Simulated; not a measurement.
AgTaO₃ (Pm-3m) from a database structure, relaxed with r2SCAN, was run in a PAW code under altered settings. All numbers are computed, without spin polarisation but where a row says otherwise.

```yaml
crystal:
  lattice:
    - [3.95769, 0.00000, 0.00000]
    - [0.00000, 3.95769, 0.00000]
    - [0.00000, 0.00000, 3.95769]
  atoms:
    - { symbol: Ta, position: [0.00000, 0.00000, 0.00000] }
    - { symbol: Ag, position: [0.50000, 0.50000, 0.50000] }
    - { symbol: O, position: [0.00000, 0.00000, 0.50000] }
    - { symbol: O, position: [0.00000, 0.50000, 0.00000] }
    - { symbol: O, position: [0.50000, 0.00000, 0.00000] }
```

The base run's other keys:
```yaml
kpoints:
  mp_grid: { grid: [4, 4, 4] }
hamiltonian:
  xc: pbe
scf:
  occupations: { method: fixed }
  n_extra_bands: 5
```

It takes 6 iterations with 1213 plane waves at 420 eV and 10 k points, and leaves a mean stress of +5.79 GPa. The gap over this mesh is 1.763 eV. It ran on 4 threads of Intel(R) Xeon(R) Processor @ 2.50GHz (Skylake/Cascade Lake), with other jobs on the host.

Outcomes, with energy and stress as changes against the base:
```tsv
setting	outcome	ΔF (meV/atom)	Δ mean stress (GPa)	gap on the mesh (eV)	iterations	wall time
scf.occupations: gaussian 0.2	converged	0.0	0.00	1.763	6	1.2 s
scf.occupations: cold 0.5	converged	0.0	0.00	1.763	10	1.5 s
scf.occupations: tetrahedron	converged, warned	0.0	–	1.763	6	1.3 s
scf.occupations: cold 0.2	converged	0.0	0.00	1.763	6	1.2 s
scf.occupations: methfessel_paxton 0.001	converged	0.0	0.00	1.763	6	1.1 s
scf.mixing.preconditioner: none	converged	0.0	0.00	1.763	6	1.3 s
basis.ecutwfc: 300	converged, warned	+293	-0.96	1.711	7	1.2 s
scf.occupations: gaussian 0.05	converged	0.0	0.00	1.763	6	1.3 s
accuracy: low	converged	0.0	0.00	1.763	6	1.1 s
crystal.symmetry.detect: false	converged	0.0	0.00	1.763	6	2.6 s
scf.occupations: methfessel_paxton 1.5	converged	+86	-1.16	1.820	6	1.1 s
```
A dash marks a value that wasn't obtained or can't be compared. Stress is positive in compression. The base took 0.99 s.

- scf.occupations: tetrahedron. Energy, stress and gap stay within 1 meV an atom, 0.1 GPa and 0.005 eV of the base. Warned: band table not solved further, tetrahedron derivatives may miss energy slope.
- basis.ecutwfc: 300. 739 plane waves in place of 1213. The free energy moves by +293 meV an atom, the mean stress by -0.96 GPa and the gap on the mesh by -0.052 eV (to 1.711). The basis is too small: these are errors of the cutoff. Warned: cutoff below recommended.
- scf.occupations: methfessel_paxton 1.5. The free energy moves by +86 meV an atom, the mean stress by -1.16 GPa and the gap on the mesh by +0.057 eV (to 1.820). The term −TS is +179 meV an atom, of a sign that arises since this scheme's broadening is partly negative. A width of 1.5 eV moves electrons across a gap of 1.76 eV: this is no longer the ground state.

Within 1 meV an atom, 0.1 GPa and 0.005 eV of the base stay: scf.occupations: gaussian 0.2; scf.occupations: cold 0.5; scf.occupations: tetrahedron; scf.occupations: cold 0.2; scf.occupations: methfessel_paxton 0.001; scf.mixing.preconditioner: none; scf.occupations: gaussian 0.05; accuracy: low; crystal.symmetry.detect: false.

Spin-orbit coupling is left out, which matters wherever the heavy atoms make up the band edges.
